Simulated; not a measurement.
**GeI₂, single run**

Run with:

```bash
dft run input.yaml --threads 1 --pin off --max-ram 2560MiB --backend cpu --events-out ev --progress --plain --runs-dir out
```

The input file (plane waves):

```yaml
crystal:
  lattice:
    - [2.082617, 3.607193, 0.0]
    - [-2.082617, 3.607193, 0.0]
    - [0.0, 0.0, 6.847927]
  atoms:
    - { symbol: Ge, position: [0.0, 0.0, 0.0] }
    - { symbol: I, position: [0.33333, 0.33334, 0.25] }
    - { symbol: I, position: [0.66667, 0.66666, 0.75] }
  symmetry: { tolerance: 0.0003 }
kpoints:
  mp_grid: { grid: [5, 5, 3], shift: [0, 0, 0] }
magnetization:
  spin_polarized: false
scf:
  occupations: { method: fermi_dirac, width: 0.0104 }
hamiltonian:
  pseudopotentials: { kind: nc, accuracy: standard }
  xc: r2scan
basis:
  ecutwfc: 500
  ecutrho_ratio: 4
output:
  forces: true
  stress: true
  eigenvalues: true
```

Origin of the cell: a database entry, scaled a little.

Output (shortened):

```
Warning: the atoms were moved onto the symmetric positions of the space group found under crystal.symmetry.tolerance 3.0e-4 (fractional; no operation is sought that the atoms, as they stand i […]
Warning: basis.ecutwfc = 500 eV is below the records' recommended 1061.244064 eV, and the density's cutoff is lower with it unless basis.ecutrho_ratio is high enough to keep the records' dens […]
Warning: basis.ecutrho_ratio = 4 (ecutrho = 2000 eV) is below the records' recommended 4244.976254 eV
Warning: hamiltonian.xc reads the kinetic-energy density τ on the library's norm-conserving files, and those of Ge, I were made for PBE. This build holds files of Ge, I that were made for r²S […]
Pseudopotentials: kind: nc
Pseudopotential: Ge, nc, valence charge 14, recommended cutoff 1061.244064 eV (normal), Ge.nc.paw (PseudoDojo's, or run here from an input of PseudoDojo's; its table is named by hamiltonian.pseudopotentials.accuracy)
Pseudopotential: I, nc, valence charge 7, recommended cutoff 952.398519 eV (normal), I.nc.paw (PseudoDojo's, or run here from an input of PseudoDojo's; its table is named by hamiltonian.pseudopotentials.accuracy)
Functional definition: r2SCAN
  exchange = r2scan_x(k0 = k0, k1 = k1, a1 = a1)
  correlation = r2scan_c
Crystal: 3 atoms, lattice volume = 102.889 Å³
[… 6 lines left out …]
Initial density: superposition of atomic densities (chi_scale 0.1, normalization cell, long waves kept (reshape's long-wave potential 0.14 eV rms))
Functional: x = r2scan, c = r2scan; τ floored in thin density (d = 2e-4 eV/Å³)
SCF iter   1: F=—  HF=-3125.439098 eV  Δρ=2.13e-1  dr2=1.05e1  dr2_τ=2.45e2
SCF iter   2: F=—  HF=-3120.574260 eV  Δρ=9.99e-2  dr2=1.98e0  dr2_τ=4.35e0
SCF iter   3: F=—  HF=-3119.731649 eV  Δρ=8.37e-3  dr2=2.63e-2  dr2_τ=1.00e-1
SCF iter   4: F=—  HF=-3119.731433 eV  Δρ=1.61e-3  dr2=1.89e-3  dr2_τ=8.21e-3
SCF iter   5: F=—  HF=-3119.731432 eV  Δρ=3.69e-4  dr2=1.36e-4  dr2_τ=2.96e-4
SCF iter   6: F=—  HF=-3119.731455 eV  Δρ=5.89e-5  dr2=4.38e-6  dr2_τ=1.73e-5
SCF iter   7: F=—  HF=-3119.731467 eV  Δρ=1.74e-5  dr2=3.13e-7  dr2_τ=5.34e-7
SCF iter   8: F=—  HF=-3119.731467 eV  Δρ=5.47e-6  dr2=1.47e-8  dr2_τ=1.05e-7
SCF iter   9: F=-3119.731467 eV  HF=-3119.731467 eV  Δρ=1.01e-6  dr2=8.11e-10  dr2_τ=1.33e-9
SCF 1 converged in 9 iterations: F = -3119.731467 eV  dr2 = 8.11e-10
SCF converged after 9 iterations
Free energy (F): -3119.731467 eV
Harris-Foulkes:  -3119.731467 eV  (|F-HF|=4.06e-10)
Internal energy: -3119.731467 eV  (E = F + TS)
E sigma→0 (E₀):  -3119.731467 eV
Fermi energy:    5.579732 eV
--- Per-component energies (eV) ---
[… 11 lines left out …]
  Σ components = -3119.731467   (vs F -3119.731467, Δ=0.00e0)
--- Forces (eV/Å), atoms counted from 1 ---
  atom   1  Ge     0.000000     0.000000     0.000000
  atom   2  I      0.000000     0.000000     0.031426
  atom   3  I     -0.000000    -0.000000    -0.031426
  max |Σ_I F_I| component: 1.85e-17 eV/Å
--- Stress (GPa, compression-positive) ---
        0.017682      -0.000000       0.000000
       -0.000000       0.017682       0.000000
        0.000000       0.000000       0.034415
  P = ⅓ Tr σ = 0.0233 GPa (0.233 kbar)
```

Caveats: no spin-orbit coupling, though heavy elements are present; settings drawn outside the advised range, so the result may not be the system's; the cutoff lies below the datasets' advice; the norm-conserving files were made for PBE, not for this functional.

The run took 5.3 s on 1 thread of Arm Neoverse V1, with other jobs on the host, peak memory 0.44 GiB, from the program's own first density.
